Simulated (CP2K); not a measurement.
The system is SiC (Moissanite 3C).

```xyz
2
Lattice="3.0816 0.0000 0.0000 1.5408 2.6687 0.0000 1.5408 0.8896 2.5161" Properties=species:S:1:pos:R:3 pbc="T T T"
Si    0.0000    0.0000    0.0000
C     4.6224    2.6687    1.8871
```

Program: CP2K 2026.2. Alike in all runs: task band structure; potentials or basis POTENTIAL_UZH Si GTH-PBE-q4, C GTH-PBE-q4; TZVP-MOLOPT-PBE-GTH basis; no spin polarisation; cell as given; k mesh 10 × 10 × 10; smearing fermi-dirac 0.05 eV.

Question: Order these runs on this cell by their band gap on the k mesh, lowest first.
A. level HLE16
B. level BLYP
C. level LDA

Answer: C (1.41 eV), B (1.88 eV), A (2.26 eV).

Caveats: the basis of atomic orbitals isn't converged, which shifts pressures, moduli and gaps; the potentials were made for a functional far from this one (some runs); the cell as given lies far from equilibrium (some runs).

Wall-clock times with 2 atoms in the input: LDA band structure, 44 s; BLYP band structure, 46 s; HLE16 band structure, 51 s. They ran on one thread of Arm Neoverse V2. Each time covers all that its run computed. The hosts were shared with other jobs.
